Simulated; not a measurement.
# SiO2 (P3_221) in the unnamed code: single point with HSE06

Aim: the single point of SiO2 with HSE06.

Everything below comes from runs of the unnamed code. Logs are shortened: lines on timing, memory, paths and dates and some standing lists are left out, and cuts for length are marked.

## Step 1: The structure

It takes space group P3_221 (No. 154, trigonal). The conventional cell has a = 4.917 Å, b = 4.917 Å, c = 5.432 Å, α = 90.00°, β = 90.00°, γ = 120.00°. Si (site symmetry 2) has 4 O at 1.61 to 1.62 Å as nearest neighbours. O (site symmetry 1) is surrounded by 2 Si at 1.61 to 1.62 Å.

The cell comes from a database or a generator and needn't be the stable form of this composition.

## Step 2: Single point, HSE06

Input file input:

```
crystal:
  lattice:
    - [4.9165578074, 0.0, 0.0]
    - [-2.4582789037, 4.2578639604, 0.0]
    - [0.0, 0.0, 5.4316252501]
  atoms:
    - { symbol: Si, position: [0.46879823, 0.0, 0.6666666667] }
    - { symbol: Si, position: [0.53120177, 0.53120177, 0.0] }
    - { symbol: Si, position: [0.0, 0.46879823, 0.3333333333] }
    - { symbol: O, position: [0.73143979, 0.14453836, 0.4521804] }
    - { symbol: O, position: [0.85546164, 0.58690143, 0.1188470667] }
    - { symbol: O, position: [0.41309857, 0.26856021, 0.7855137333] }
    - { symbol: O, position: [0.26856021, 0.41309857, 0.2144862667] }
    - { symbol: O, position: [0.58690143, 0.85546164, 0.8811529333] }
    - { symbol: O, position: [0.14453836, 0.73143979, 0.5478196] }
hamiltonian:
  xc: hse06
  pseudopotentials: { kind: paw }
kpoints:
  mp_grid: { grid: [4, 4, 4] }
scf:
  occupations: { method: fermi_dirac, width: 0.05 }
output:
  forces: true
  stress: true
  eigenvalues: true
```

Potentials or basis: unnamed-code PAW.

The log of the run:

```text
Warning: output.stress: scf.convergence.dr2_threshold = 1e-7 eV (the SCF's general default) is looser than the 9e-10 eV advised for a printed stress (1e-10 eV for each atom of the cell: 9). What an SCF threshold leaves in a stress goes as its square root, and in the free energy as the threshold itself, and one threshold admits the most on a small cell: of the crystals measured, under no hybrid functional and no lock of the moments, on runs that ended without the residual-converged pass, on stresses that held no estimate of that error, the worst erred by over 100 MPa in a component at 1e-7 eV an atom and by under 5 at 1e-10. Set scf.convergence.dr2_threshold to 9e-10 eV or tighter. The threshold is an SCF's pass mark: one that does not reach it within its budget of iterations ends unconverged, or closes short of it on a stop that the run arms, and scf.convergence.dr2_threshold's page says what that costs each kind of run
Warning: output.stress: scf.exx.energy_threshold = 1e-6 eV is looser than the 9e-8 eV advised for a stress under a hybrid functional (1e-8 eV for each atom of the cell: 9). Every SCF of the exchange loop can meet its threshold on dr2 while the loop round them stops early: no threshold on dr2 bounds what that leaves in the stress. Set scf.exx.energy_threshold to 9e-8 eV or tighter. The threshold is the loop's pass mark: a loop that does not reach it within its budget of cycles ends unconverged, and scf.exx.energy_threshold's page has the law
GPUs: using 1 of 1 available (devices: 1).
Engine: dft, x86_64-unknown-linux-gnu
Pseudopotentials: kind: paw
Pseudopotential: Si, paw, valence charge 4, recommended cutoff 420 eV (normal), Si.paw
Pseudopotential: O, paw, valence charge 6, recommended cutoff 420 eV (normal), O.paw
Functional definition: HSE06
  parameter a = 0.25
  parameter omega = 0.11/bohr
  exchange = pbe_x - a*pbe_x_sr(omega) + a*exact_x_sr(omega)
  correlation = pbe_c
device memory: the entry about to start is reckoned to put 1.2 GiB on a device that reports 47.4 GiB free (of which the cap on the GPU budget leaves the run 18.0 GiB)
GPU FFT provider: cuFFT
GPU libraries: cuBLAS 13.8.2, cuFFT 12.4.0, cuSOLVER 12.3.4
Crystal: 9 atoms, lattice volume = 113.706 Å³
Basis set: ecut = 420 eV, 2209 PW (Γ), exchange–correlation on 72×72×80 points (8 copies of the dense FFT grid, shifted against one another)
Bands: 33, of which v1, the nominal top of the filled ones, is band 24 counted from 1 (23 counted from 0)
Symmetry: 6 space group operations
Space group: P3221 (ITA 154), of the structure as read, at distance tolerance 4.8e-5 Å
k-points: 13 of 64 (time reversal used)
Non-local potential: Si, projectors of the file, l = 0: 2, l = 1: 2, l = 2: 2
Non-local potential: O, projectors of the file, l = 0: 2, l = 1: 2, l = 2: 1
PAW form: soft (Blöchl's): semilocal exchange-correlation on the pseudo side does not see the compensation charge
PAW frozen core: Si, regenerated for the run's functional, and the local potential with it (the file was generated under x = pbe(κ = 0.804, μ = 0.2195149727645171), c = pbe(β = 0.06672455060314922))
PAW frozen core: O, regenerated for the run's functional, and the local potential with it (the file was generated under x = pbe(κ = 0.804, μ = 0.2195149727645171), c = pbe(β = 0.06672455060314922))
PAW one-centre angular grid: Si, 110 points (default); XC on 64 Gauss nodes
PAW one-centre angular grid: O, 110 points (default); XC on 96 Gauss nodes
Initial density: superposition of atomic densities (neutral atoms: chi_scale 0, normalization atom), corrected by the library's trained network
Initial wavefunctions: pseudopotential atomic-orbital guess
GPU buffer pool allocated for 51840 grid points (all kernels)
GPU transforms: local potential and band sums: pruned to the plane-wave sphere, on 36×36×40
Functional: x = pbe(κ = 0.804, μ = 0.2195149727645171), c = pbe(β = 0.06672455060314922), warm-up for x = pbe(κ = 0.804, μ = 0.2195149727645171) + 0.25 (exact − pbe) at short range (hse, ω = 0.20786987370883472 Å⁻¹), c = pbe(β = 0.06672455060314922); HSE06 as pw.x's `hse` composes it (authors' and Libxc's form: `xc: wpbeh`)
SCF iter   1: F=—  HF=-5322.149100 eV  |F-HF|=—  |Δ(HF+E_count)|=         —  Δρ=1.18e-3  dr2=8.20e-4  ethr=1.77e-3  ⟨swp⟩=2.5  Hψ=3246  notcnv=0
preconditioner: auto → none  [insulator: Δε(μ)=5.970 eV  Ē_g=16.966 eV  σ=0.050 eV  W_gap=1.00  n_scr=22 (ndim 8)  ℏωp=24.1 eV  f_vac=0.112  D(μ)=0.00/eV (n_scr^D=0)]
iter 2 solved again at ethr=1.57e-7 eV; its pass at ethr=1.71e-6 eV (dr2=7.55e-5 eV) is discarded
SCF iter   2: F=-5322.150832 eV  HF=-5322.150349 eV  |F-HF|=4.83e-4  |Δ(HF+E_count)|=   1.25e-3  Δρ=5.32e-4  dr2=7.56e-5  ethr=1.57e-7  ⟨swp⟩=2.3  Hψ=1843  notcnv=0  defer=1
SCF 1 stopped early in 2 iterations: F = -5322.150832 eV  dr2 = 7.56e-5
device memory: the entry about to start is reckoned to put 1.7 GiB on a device that reports 47.4 GiB free (of which the cap on the GPU budget leaves the run 18.0 GiB)
GPU FFT provider: cuFFT
GPU libraries: cuBLAS 13.8.2, cuFFT 12.4.0, cuSOLVER 12.3.4
Initial density: handed on by an earlier stage of this run
Initial wavefunctions: those handed on with the density
GPU buffer pool allocated for 51840 grid points (all kernels)
GPU transforms: local potential and band sums: pruned to the plane-wave sphere, on 36×36×40
Functional: x = pbe(κ = 0.804, μ = 0.2195149727645171) + 0.25 (exact − pbe) at short range (hse, ω = 0.20786987370883472 Å⁻¹), c = pbe(β = 0.06672455060314922); HSE06 as pw.x's `hse` composes it (authors' and Libxc's form: `xc: wpbeh`)
Exchange kernel: α = 0.2500, screened, ω = 0.2079 Å⁻¹, Wigner–Seitz truncation, v(0) = 1044.9174 eV·Å³, q-mesh 4×4×4, nearest image of the exchange supercell L = 19.67 Å, pair-density grid 24×24×27, without the augmentation charges, whose exchange is taken in its separable form by FFT convolution over the k-point mesh (sized by the pseudopotential files, 30×30×40 at the most), smooth part of the exact exchange by density-matrix convolution in up to 2.60 GiB of GPU memory as planned if the GPU has room (build and FFT work areas not counted)
Frozen-core exchange: fock
SCF iter   1: F=—  HF=-5323.252985 eV  |F-HF|=—  |Δ(HF+E_count)|=         —  Δρ=6.79e-3  dr2=3.95e-2  ethr=1.57e-6  ⟨swp⟩=10.2  Hψ=2322  notcnv=0
preconditioner: auto → none  [insulator: Δε(μ)=7.811 eV  Ē_g=19.502 eV  σ=0.050 eV  W_gap=1.00  n_scr=22 (ndim 8)  ℏωp=24.1 eV  f_vac=0.112  D(μ)=0.00/eV (n_scr^D=0)]
SCF iter   2: F=—  HF=-5323.240050 eV  |F-HF|=—  |Δ(HF+E_count)|=   1.29e-2  Δρ=3.74e-3  dr2=6.33e-3  ethr=1.57e-6  ⟨swp⟩=4.2  Hψ=1516  notcnv=0
SCF iter   3: F=—  HF=-5323.253256 eV  |F-HF|=—  |Δ(HF+E_count)|=   1.32e-2  Δρ=1.52e-3  dr2=2.53e-3  ethr=1.57e-6  ⟨swp⟩=5.1  Hψ=1337  notcnv=0
SCF iter   4: F=—  HF=-5323.252440 eV  |F-HF|=—  |Δ(HF+E_count)|=   8.16e-4  Δρ=1.27e-4  dr2=2.85e-5  ethr=1.57e-6  ⟨swp⟩=4.0  Hψ=1076  notcnv=0
SCF iter   5: F=—  HF=-5323.252615 eV  |F-HF|=—  |Δ(HF+E_count)|=   1.75e-4  Δρ=1.82e-4  dr2=3.29e-5  ethr=1.75e-8  ⟨swp⟩=5.7  Hψ=1613  notcnv=0
SCF iter   6: F=-5323.252603 eV  HF=-5323.252605 eV  |F-HF|=1.34e-6  |Δ(HF+E_count)|=   9.88e-6  Δρ=3.95e-5  dr2=2.21e-6  ethr=1.75e-8  ⟨swp⟩=4.0  Hψ=1239  notcnv=0
SCF 2 stopped early in 6 iterations: F = -5323.252603 eV  dr2 = 2.21e-6
  Residual-converged pass: ⟨swp⟩=4.0  Hψ=1097  notcnv=0  max |occ|·‖R‖ = 6.5e-6 eV (tolerance 6.7e-6 eV)  dr2=2.22e-6  dr2_onsite=4.77e-8  max |Δocc| = 0.0e0
hybrid outer 1: dexx = +1.623e-2 eV, tail = 2.71e-5 eV
GPU FFT provider: cuFFT
GPU libraries: cuBLAS 13.8.2, cuFFT 12.4.0, cuSOLVER 12.3.4
GPU buffer pool allocated for 51840 grid points (all kernels)
GPU transforms: local potential and band sums: pruned to the plane-wave sphere, on 36×36×40
Exchange kernel: α = 0.2500, screened, ω = 0.2079 Å⁻¹, Wigner–Seitz truncation, v(0) = 1044.9174 eV·Å³, q-mesh 4×4×4, nearest image of the exchange supercell L = 19.67 Å, pair-density grid 24×24×27, without the augmentation charges, whose exchange is taken in its separable form by FFT convolution over the k-point mesh (sized by the pseudopotential files, 30×30×40 at the most), smooth part of the exact exchange by density-matrix convolution in up to 2.60 GiB of GPU memory as planned if the GPU has room (build and FFT work areas not counted)
Frozen-core exchange: fock
SCF iter   1: F=—  HF=-5323.252726 eV  |F-HF|=—  |Δ(HF+E_count)|=         —  Δρ=4.08e-5  dr2=7.96e-7  ethr=2.82e-7  ⟨swp⟩=6.7  Hψ=1060  notcnv=0
preconditioner: auto → none  [insulator: Δε(μ)=7.811 eV  Ē_g=19.482 eV  σ=0.050 eV  W_gap=1.00  n_scr=22 (ndim 8)  ℏωp=24.1 eV  f_vac=0.122  D(μ)=0.00/eV (n_scr^D=0)]
SCF iter   2: F=—  HF=-5323.252726 eV  |F-HF|=—  |Δ(HF+E_count)|=   5.35e-7  Δρ=1.82e-5  dr2=2.52e-7  ethr=1.24e-9  ⟨swp⟩=4.0  Hψ=1286  notcnv=0
SCF iter   3: F=—  HF=-5323.252727 eV  |F-HF|=—  |Δ(HF+E_count)|=   2.71e-7  Δρ=1.10e-5  dr2=9.64e-8  ethr=4.41e-10  ⟨swp⟩=4.3  Hψ=824  notcnv=0  defer=21
SCF iter   4: F=-5323.252727 eV  HF=-5323.252727 eV  |F-HF|=4.19e-9  |Δ(HF+E_count)|=   2.72e-8  Δρ=3.12e-6  dr2=7.55e-9  ethr=1.93e-10  ⟨swp⟩=4.8  Hψ=867  notcnv=0  defer=11
SCF 3 converged in 4 iterations: F = -5323.252727 eV  dr2 = 7.55e-9
  Residual-converged pass: ⟨swp⟩=4.0  Hψ=1262  notcnv=0  max |occ|·‖R‖ = 8.8e-7 eV (tolerance 9.4e-7 eV)  dr2=5.97e-9  dr2_onsite=3.97e-10  max |Δocc| = 0.0e0
hybrid outer 2: dexx = +3.337e-7 eV, tail = 2.14e-8 eV, Δε = 8.39e-4 eV (about 2.79e-5 eV left of the loop's levels), ΔF = 3.68e-3 eV/Å (tail 3.16e-4)
hybrid SCF converged: 2 outer / 10 inner (+2 warm-up), last move |dexx| = 3.34e-7 eV, tail = 2.14e-8 eV
Stability not checked: this state was not tested for a lower state beside it, because the functional holds exact exchange (a hybrid, or Hartree-Fock), whose exchange loop this test does not read (fock_operator; see scf.lower_state_search)
Free energy (F): -5323.252727 eV
Frozen-core exchange: fock
Harris-Foulkes:  -5323.252727 eV  (|F-HF|=4.19e-9)
Internal energy: -5323.252727 eV  (E = F + TS)
E sigma→0 (E₀):  -5323.252727 eV
Fermi energy:    5.105100 eV
--- Per-component energies (eV) ---
  E_band       = -294.049594
  E_kinetic    = 1215.337009
  E_local      = -2955.610045  (includes V_loc(G=0)·N_el)
  E_nonlocal   = 352.417358
  E_hartree    = 1063.978146
  E_xc         = -493.288216
  E_vxc        = -568.222649  (∫ρ·V_xc dr)
  E_exx        = -138.344500  (= α·E_x^exact, valence–valence)
  E_paw        = -2477.323492  (= ΣΔE_a)
  E_vpaw       = -189.249666  (= ΣTr[D̂ρ^β])
  E_aug_tail   = 0.015510  (compensation charges beyond the density's cutoff)
  E_ewald      = -1890.097155
  E_core_change = -0.337308  (= ΣΔE_core)
  E_smearing   = -0.000000  (= −TS)
  E_closure    = -0.000034  (closes the sum)
  Σ components = -5323.252727   (vs F -5323.252727, Δ=0.00e0)
--- Forces (eV/Å), atoms counted from 1 ---
  atom   1  Si     0.04382321    -0.00000000    -0.00000000
  atom   2  Si    -0.02191161    -0.03795202    -0.00000000
  atom   3  Si    -0.02191161     0.03795202     0.00000000
  atom   4  O     -0.02270484     0.05254652     0.02150432
  atom   5  O     -0.03415420    -0.04593622     0.02150432
  atom   6  O      0.05685904    -0.00661030     0.02150432
  atom   7  O     -0.03415420     0.04593622    -0.02150432
  atom   8  O     -0.02270484    -0.05254652    -0.02150432
  atom   9  O      0.05685904     0.00661030    -0.02150432
  max |Σ_I F_I| component: 3.82e-17 eV/Å
--- Stress (GPa, compression-positive) ---
        0.301337       0.000000       0.000000
        0.000000       0.301337       0.000000
        0.000000       0.000000      -0.027581
  P = ⅓ Tr σ = 0.1917 GPa (1.917 kbar)
--- Band table (eV; the first three rows and the last of 13) ---
  k-point 0: bands = ["-19.7883", "-18.2001", "-18.2001", "-17.5175", "-17.4994", "-17.4994", "-7.4351", "-7.4351", "-4.4805", "-4.4004", "-4.2451", "-4.2451", "-1.9396", "-1.9396", "-1.7081", "-1.4304", "-0.3612", "-0.3612", "-0.3376", "0.0898", "0.0898", "0.4320", "0.8384", "0.8384", "8.9386", "12.3996", "12.3996", "12.8813", "12.8813", "14.1865", "14.9479", "15.4939", "15.9304"]
  k-point 1: bands = ["-19.6612", "-18.7765", "-17.7336", "-17.5174", "-17.5111", "-17.4853", "-8.2723", "-6.3415", "-4.7170", "-4.5515", "-4.4822", "-3.8297", "-2.0018", "-1.7154", "-1.6204", "-1.2135", "-0.6578", "-0.4994", "-0.4037", "-0.3932", "0.0458", "0.5902", "0.9144", "1.0546", "9.5521", "12.2145", "12.3088", "12.3592", "13.3620", "14.0025", "14.4596", "15.4176", "15.5187"]
  k-point 2: bands = ["-19.3017", "-19.3017", "-17.5503", "-17.5163", "-17.5163", "-17.4788", "-8.5872", "-5.3386", "-5.3386", "-4.6305", "-4.6305", "-3.5993", "-1.6906", "-1.6906", "-1.6589", "-0.9560", "-0.9560", "-0.7313", "-0.7313", "-0.4297", "-0.0815", "0.9219", "0.9219", "1.0511", "10.9590", "10.9590", "12.0703", "12.8822", "12.8822", "13.7990", "14.8884", "14.8884", "15.0331"]
  k-point 12: bands = ["-19.1941", "-18.7800", "-18.2253", "-17.6067", "-17.5517", "-17.5500", "-7.4108", "-6.3423", "-5.5896", "-4.2248", "-4.1278", "-3.9268", "-2.2295", "-2.0010", "-1.5110", "-1.1649", "-0.8918", "-0.6658", "-0.0564", "0.0566", "0.1669", "0.4074", "0.5814", "0.7565", "12.0263", "12.3816", "12.7827", "13.0695", "13.5261", "13.5944", "13.7549", "14.4777", "14.5788"]
```

Wall time 13 s (1 × NVIDIA H100 80GB HBM3 with 2 threads of AMD EPYC 7R13 (Zen 3), shared host); peak memory 2.2 GiB.

Results:

```yaml
Free_energy: -5323.2527 eV
Pressure: 0.2 GPa
Largest_force: 0.061 eV/Å
Band_gap_on_the_k_mesh: 7.81 eV, indirect (least direct gap 8.10 eV)
```

Forces in eV/Å, atoms in the order of the input:
```
Si   0.044  0.000  0.000
Si  -0.022 -0.038  0.000
Si  -0.022  0.038  0.000
O   -0.023  0.053  0.022
O   -0.034 -0.046  0.022
O    0.057 -0.007  0.022
O   -0.034  0.046 -0.022
O   -0.023 -0.053 -0.022
O    0.057  0.007 -0.022
```

Stress tensor (GPa, compression positive):
```
 0.30  0.00  0.00
 0.00  0.30  0.00
 0.00  0.00 -0.03
```

Caveat: the pressure holds a Pulay correction of +0.4 GPa for the finite cutoff; the PAW data sets come from PBE, with cores solved anew for the run's functional, which leaves a small shift of forces and pressure; the thresholds are loose for stress.
